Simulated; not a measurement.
The system is Li2S.

```
S Li
1.0
     0.00000    2.84450    2.84450
     2.84450    0.00000    2.84450
     2.84450    2.84450    0.00000
S Li
1 2
Direct
  0.00000 0.00000 0.00000
  0.75000 0.75000 0.75000
  0.25000 0.25000 0.25000
```

```yaml
Program: an electronic-structure code
Task: relaxation of cell and atoms
Functional: BLYP
Dispersion: D3(BJ)
Potentials_or_basis: built-in PAW
Cutoff: "420 eV (not typed: the program's choice for these potentials)"
k_mesh: 8 × 8 × 8
Occupations: fermi-dirac, width 0.05 eV
Spin: no spin polarisation
```

At the start: volume 15.34 Å³/atom.

Problem. Where does the relaxation end?

Solution. It ends after 5 steps and the volume is 13.57 Å³/atom (-11.6 %); space group Fm-3m (No. 225, to 0.05 Å).

Step by step:
| step | energy change (eV) | largest force (eV/Å) | volume (Å³) |
| --- | --- | --- | --- |
| 1 | 0.0000 | 0.0000 | 46.03 |
| 2 | -0.0790 | 0.0000 | 42.61 |
| 3 | -0.0922 | 0.0000 | 40.27 |
| 4 | -0.0928 | 0.0000 | 40.70 |
| 5 | -0.0926 | 0.0000 | 40.70 |

Final structure:
```cif
data_structure
_symmetry_space_group_name_H-M 'P 1'
_symmetry_Int_Tables_number 1
_cell_length_a 3.8610
_cell_length_b 3.8610
_cell_length_c 3.8610
_cell_angle_alpha 60.000
_cell_angle_beta 60.000
_cell_angle_gamma 60.000
_cell_volume 40.70
loop_
_atom_site_label
_atom_site_type_symbol
_atom_site_fract_x
_atom_site_fract_y
_atom_site_fract_z
_atom_site_occupancy
S1 S 0.00000 0.00000 0.00000 1
Li1 Li 0.75000 0.75000 0.75000 1
Li2 Li 0.25000 0.25000 0.25000 1
```

Caveat: the plane-wave basis is chosen anew once the cell has moved, so the energies of steps on either side of that aren't comparable; the volume moved by -12 % from the deposited cell, more than functionals usually miss; the PAW data sets come from PBE, with cores solved anew for the run's functional, which leaves a small shift of forces and pressure.

Time and hardware: the BLYP+D3(BJ) cell relaxation behind this (3 atoms in its input) took 2.7 s on 2 threads of Intel Xeon Platinum 8175M (Skylake/Cascade Lake), with a peak memory of 0.35 GiB. Launch command: `dft run input.yaml --threads 2 --pin off --max-ram 5632MiB --backend cpu --events-out ev --progress --plain --runs-dir out`. The host was shared, so the time is rough. The program was a development build.
